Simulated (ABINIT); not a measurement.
Here is an ABINIT 10.8.3 (patched build) calculation.

File run.abi:

```
# Datasets: ground state, then fixed potential
ndtset 2

# Pseudopotentials
pp_dirpath "./"
pseudos "O.upf, Li.upf"

# Structure
acell 3.2906690246 3.2906690246 3.2906690246 Angstrom
rprim
     0.0000000000     0.7071067812     0.7071067812
     0.7071067812     0.0000000000     0.7071067812
     0.7071067812     0.7071067812     0.0000000000
ntypat 2
znucl 8 3
natom 3
typat 1 2 2
xcart
     0.0000000000     0.0000000000     0.0000000000
     1.1634271910     1.1634271910     1.1634271910
     3.4902815728     3.4902815728     3.4902815728 Angstrom

# Plane-wave basis
ecut 42.0

# Exchange and correlation
ixc -116133

# Bands and occupations
occopt 3
tsmear 0.05 eV

# SCF cycle
nstep 100

# Output
iomode 3
prtwf 0
prteig 0
prtebands 0
enunit 1
prtden1 1
prtvha1 1
prtvclmb1 1
prtpot1 1
prtelf1 1

# Dataset 1
kptopt1 1
ngkpt1 10 10 10
nshiftk1 1
shiftk1 0.0 0.0 0.0
nband1 10
tolvrs1 1.0e-10

# Dataset 2: bands along G-X-W-K-G-L-U-W-L-K
iscf2 -2
getden2 1
nband2 14
nbdbuf2 2
tolwfr2 1.0e-12
kptopt2 -9
ndivsm2 8
prteig2 1
prtvol2 -3
kptbounds2
     0.0000000000     0.0000000000     0.0000000000
     0.5000000000     0.0000000000     0.5000000000
     0.5000000000     0.2500000000     0.7500000000
     0.3750000000     0.3750000000     0.7500000000
     0.0000000000     0.0000000000     0.0000000000
     0.5000000000     0.5000000000     0.5000000000
     0.6250000000     0.2500000000     0.6250000000
     0.5000000000     0.2500000000     0.7500000000
     0.5000000000     0.5000000000     0.5000000000
     0.3750000000     0.3750000000     0.7500000000
```

Potentials or basis: PseudoDojo NC SR PBEsol v0.4.1 standard.

Command:

```sh
$ abinit run.abi > log 2>&1
```

Problem. Predict the pressure.

Solution. -3.8 GPa.

Problem. Predict the band gap along the path.

Solution. 4.81 eV, indirect (least direct gap 5.01 eV).

Problem. Predict the band gap on the k mesh.

Solution. 4.81 eV, indirect (least direct gap 5.01 eV).

Levels at the corners of the path, in eV from the valence-band top:
```
point  band 3  band 4  band 5  band 6  band 7  band 8  band 9  band 10
    Γ  -15.26    0.00    0.00    0.00    5.01   11.73   11.73    11.73
    X  -15.00   -1.59   -1.36   -1.36    4.81   13.24   13.24    14.34
    W  -14.99   -1.80   -1.47   -1.47    6.97   10.18   13.76    13.76
    K  -15.00   -1.99   -1.50   -1.07    6.36   11.31   13.02    13.96
    Γ  -15.26    0.00    0.00    0.00    5.01   11.73   11.73    11.73
    L  -15.05   -2.74   -0.44   -0.44    8.95    9.53   11.85    11.85
    U  -15.00   -1.99   -1.50   -1.07    6.36   11.31   13.02    13.96
    W  -14.99   -1.80   -1.47   -1.47    6.97   10.18   13.76    13.76
    L  -15.05   -2.74   -0.44   -0.44    8.95    9.53   11.85    11.85
    K  -15.00   -1.99   -1.50   -1.07    6.36   11.31   13.02    13.96
```

Time and hardware: the PBEsol band structure behind this (3 atoms in its input) took 91 s of wall time on one thread of Arm Neoverse V1. The host was shared, so the time is rough.
